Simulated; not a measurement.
# Hf$_{3}$Cu$_{4}$Si$_{2}$: what symmetry allows forces and stress to be

```
Hf Si Cu
1.0
     6.30065    0.00000    0.21346
    -3.15033    5.58988   -0.10673
     0.13502    0.00000    4.27143
Hf Si Cu
3 2 4
Direct
  0.98144 0.57085 0.49716
  0.41058 0.42915 0.49716
  0.58807 0.00000 0.50091
  0.66355 0.32878 0.00008
  0.33477 0.67122 0.00008
  0.21297 0.00000 0.06716
  0.01796 0.24867 0.97846
  0.02138 0.00000 0.48053
  0.76929 0.75133 0.97846
```

All numbers below come from DFT PBE, scalar-relativistic, plane waves, PAW.

Settings: cutoff 420 eV, Γ-centred mesh 6×6×8 on the computed 9-atom cell, Gaussian smearing of 0.10 eV; no spin polarisation.

This distorted cell has space group Cm, with 2 operations.

**Question.** Without a calculation: in which directions can each atom feel a force?

**Answer.** A force must be left unchanged by every operation that keeps its atom in place, so it lies in the space that those operations leave fixed. Atoms that the group maps onto each other feel forces of one size.
```json
{"atom": "Hf1", "site symmetry": "1", "operations at the site": "1", "equivalent to atom": "1", "allowed force (Cartesian)": "any direction"}
{"atom": "Hf2", "site symmetry": "1", "operations at the site": "1", "equivalent to atom": "1", "allowed force (Cartesian)": "any direction"}
{"atom": "Hf3", "site symmetry": "m", "operations at the site": "2", "equivalent to atom": "3", "allowed force (Cartesian)": "in the plane normal to (0.00, 1.00, 0.00)"}
{"atom": "Si4", "site symmetry": "1", "operations at the site": "1", "equivalent to atom": "4", "allowed force (Cartesian)": "any direction"}
{"atom": "Si5", "site symmetry": "1", "operations at the site": "1", "equivalent to atom": "4", "allowed force (Cartesian)": "any direction"}
{"atom": "Cu6", "site symmetry": "m", "operations at the site": "2", "equivalent to atom": "6", "allowed force (Cartesian)": "in the plane normal to (0.00, 1.00, 0.00)"}
{"atom": "Cu7", "site symmetry": "1", "operations at the site": "1", "equivalent to atom": "7", "allowed force (Cartesian)": "any direction"}
{"atom": "Cu8", "site symmetry": "m", "operations at the site": "2", "equivalent to atom": "8", "allowed force (Cartesian)": "in the plane normal to (0.00, 1.00, 0.00)"}
{"atom": "Cu9", "site symmetry": "1", "operations at the site": "1", "equivalent to atom": "7", "allowed force (Cartesian)": "any direction"}
```

That leaves 15 independent force components of 27, tied by 2 conditions that the forces sum to zero, so 13 remain. A relaxation in this cell that keeps the symmetry moves the atoms in these directions alone.

**Question.** And the stress tensor?

**Answer.** It must be invariant under the point group, which leaves 4 independent components: yz, xy vanish.

**Question.** Do the computed values obey this?

**Answer.** Yes. Forces (eV/Å):
```
Hf1  0.544  0.130 -0.052
Hf2  0.544 -0.130 -0.052
Hf3 -0.224  0.000 -0.085
Si4 -0.166 -0.297  0.052
Si5 -0.166  0.297  0.052
Cu6  3.028  0.000 -3.229
Cu7 -0.659  0.113  0.122
Cu8 -2.242  0.000  3.071
Cu9 -0.659 -0.113  0.122
```

Stress (GPa, compression positive, xx yy zz yz xz xy): -5.64 -7.55 -9.01 0.00 -7.90 0.00. The program imposes the same operations on density, forces and stress, so this confirms the analysis and is no independent test of the calculation.

Spin–orbit coupling is left out, which can shift energies with elements as heavy as these.

Cost: 1 run of about 3.8 core-minutes, on Arm Neoverse V1 (shared hosts).